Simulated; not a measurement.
**ReB2**

**What was measured.** A cell as deposited of hexagonal ReB2 (space group P6_3/mmc), temperature not stated, from the Crystallography Open Database (1962, doi:10.1107/S0365110X62000298), has a, c = 2.900, 7.478 Å and 9.08 Å³/atom.

Method: PBE, scalar-relativistic; no spin polarisation; PAW, 420 eV, 12×12×4 k-mesh, Gaussian smearing of 0.05 eV. The datasets are the program's generated set soft_2.

```yaml
crystal:
  lattice:
    - [2.90937, 0.00000, 0.00000]
    - [-1.45468, 2.51958, 0.00000]
    - [0.00000, 0.00000, 7.49886]
  atoms:
    - { symbol: Re, position: [0.33333, 0.66667, 0.25000] }
    - { symbol: Re, position: [0.66667, 0.33333, 0.75000] }
    - { symbol: B, position: [0.33333, 0.66667, 0.54759] }
    - { symbol: B, position: [0.66667, 0.33333, 0.04759] }
    - { symbol: B, position: [0.33333, 0.66667, 0.95241] }
    - { symbol: B, position: [0.66667, 0.33333, 0.45241] }
```

The chain of runs began from a cell as deposited in COD, expanded in volume.

The cell above was scaled in volume, and shape and atoms were relaxed at each volume within its symmetry. Energies are counted from the cell above.

The cell is relaxed to zero pressure at this level.

```tsv
V (Å³/atom)	ΔE (meV/atom)	P (GPa)
8.66	31.7	21.2
8.80	16.3	14.8
8.98	3.9	7.0
9.16	0.0	0.0
9.34	?	?
9.53	14.2	-12.0
9.80	41.5	-19.6
10.08	80.7	-26.0
```

**Question.** Fill in the withheld row.

**Answer.** ΔE (meV/atom): 3.7, P (GPa): -6.3.

**Question.** What do the points give for the equilibrium volume, the bulk modulus and its pressure derivative (third-order Birch–Murnaghan)?

**Answer.** V0 = 9.16 Å³/atom, B0 = 333 GPa, B0′ = 4.2.

B0·V0 = 332.6 GPa × 9.16 Å³ = 19.02 eV/atom sets the scale: near the minimum ΔE ≈ ½ B0 V0 x², with x = V/V0 − 1, and a pressure of 3.3 GPa squeezes the volume by about 1 %. At the ends of the curve: x = −5.5 % predicts 28.8 meV/atom and the run gives 31.7; x = +10.0 % predicts 95.1 meV/atom and the run gives 80.7. The curve is steeper than the parabola on the compressed side and flatter on the expanded side: the bulk modulus rises with pressure.

**Against experiment.** PBE gives 2.909, 7.499 Å and 9.16 Å³/atom, +0.9 % in volume (+0.3 % in length) from the database's cell. PBE usually overestimates volumes by a few per cent.

Spin–orbit coupling, which matters for such heavy elements, is left out. The run is a metal.

Wall-clock times with 6 atoms in the input, where recorded: PBE fixed-volume relaxation (7 runs), 4.5 to 5.3 s each; PBE single point, 21 s. They ran on 4 threads of Arm Neoverse V2. Launch command: `dft run input.yaml --threads 4 --pin off --max-ram 7168MiB --backend cpu --events-out ev --progress --plain --runs-dir out`. Each time covers all that its run computed. The hosts were shared, so the times are rough. The program was a development build.
